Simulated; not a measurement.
# VS2: properties of a relaxed candidate, part 2 of 2

The task, for VS2: see how the gap depends on the functional.

DFT PBE, scalar-relativistic, plane waves, PAW.

### Step 4. Seeking the band edges over the whole zone (r2SCAN)

input.yaml

```yaml
crystal:
  lattice:
    - [3.1801516397, -2.9e-09, 0.0]
    - [-1.5900758173, 2.7540921093, 0.0]
    - [0.0, 0.0, 13.7241662245]
  atoms:
    - { symbol: V, position: [0.6666666667, 0.3333333333, 0.75], spin: 2.0 }
    - { symbol: V, position: [0.3333333333, 0.6666666667, 0.25], spin: 2.0 }
    - { symbol: S, position: [0.3333333333, 0.6666666667, 0.8584377182] }
    - { symbol: S, position: [0.6666666667, 0.3333333333, 0.3584377182] }
    - { symbol: S, position: [0.3333333333, 0.6666666667, 0.6415622818] }
    - { symbol: S, position: [0.6666666667, 0.3333333333, 0.1415622818] }
basis:
  ecutwfc: 500
kpoints:
  mp_grid: { grid: [12, 12, 4] }
  band_path: { path: [VBM, CBM], npoints: 2 }
hamiltonian:
  xc: r2scan
scf:
  occupations: { method: gaussian, width: 0.1 }
output:
  forces: false
  stress: false
  eigenvalues: true
  populations: true
magnetization:
  spin_polarized: true
checkpoint:
  read: start.run
  write: ck
  compress: false
  write_wavefunctions: false
  write_every: 100000
```

On the command line:

```
dft run input.yaml --threads 1 --pin off --max-ram 2560MiB --backend cpu --events-out ev --progress --plain --runs-dir out
```

Standard output (excerpt; [...] marks lines left out):

```text
Warning: RAYON_NUM_THREADS=1 ignored (pool sized by the plan → 1); use --threads N
[...]
Pseudopotentials: kind: paw
Pseudopotential: V, paw, valence charge 13, recommended cutoff 500 eV (meta_gga), V.paw
Pseudopotential: S, paw, valence charge 6, recommended cutoff 500 eV (meta_gga), S.paw
Functional definition: r2SCAN
[...]
Crystal: 6 atoms, lattice volume = 120.202 Å³
Basis set: ecut = 500 eV, 3069 PW (Γ), exchange–correlation on 96×96×432 points (64 copies of the dense FFT grid, shifted against one another)
Bands: 33, of which v1, the nominal top of the filled ones, is band 25 counted from 1 (24 counted from 0)
Symmetry: 24 space group operations
Space group: P63/mmc (ITA 194), of the structure as read, at distance tolerance 4.9e-5 Å
Magnetic group: BNS 194.263 (UNI 1493), of the structure as read, at distance tolerance 4.9e-5 Å
k-points: 57 of 576
[...]
NSCF: frozen V_eff on 3 k-points
SCF converged after 3 iterations
Magnetization: 1.9993 μB (25.9997 up, 24.0003 down)
Absolute magnetization: 2.7656 μB (∫|ρ↑−ρ↓|, with the PAW one-centre terms)
Spin contamination: 0.0841 ħ² per cell (⟨S²⟩ above its minimum at these occupations)
Per-site moments (μB) at R_I (Å): [(0.9340368116601022, 0.9749245407051065), (0.9340368116601028, 0.9749245407051066), (-0.0691421686990619, 0.9749245407051065), (-0.0691421686990622, 0.9749245407051066), (-0.06914216869906167, 0.974924540705107), (-0.06914216869906177, 0.9749245407051068)]
Free energy (F): -9463.563257 eV
[...]
E sigma→0 (E₀):  -9463.563195 eV
Entropy (-TS):   -0.000125 eV (-0.021 meV/atom)
Fermi energy:    6.774344 eV
[...]
--- Band table (eV; the first three rows and the last of 114) ---
[...]
--- Löwdin populations: 6 sites ---
  site symbol       q [e]    m [muB]
     0      V     12.2715     1.2105
     1      V     12.2715     1.2105
     2      S      6.2593    -0.1178
     3      S      6.2593    -0.1178
     4      S      6.2593    -0.1178
     5      S      6.2593    -0.1178
  spilling = 0.008397 (of n_electrons = 50.000000)
```

It took 75 s on 1 thread of Intel Xeon Platinum 8488C (Sapphire Rapids), shared host; peak memory 0.9 GiB.

start.run is the saved state of the run that this one goes on from.

### Step 5. What came out

The summary covers parts 1 to 2.

| quantity | value |
| --- | --- |
| gap (r2SCAN) | 0.26 eV, indirect on the path |
| Bader charges (r2SCAN) | V +1.52, S -0.76 e |

**Reading.** The gap runs from none (metal) with PBE to 0.26 eV with r2SCAN. The magnetic state reached may not be the lowest one. Other magnetic orders were not searched.
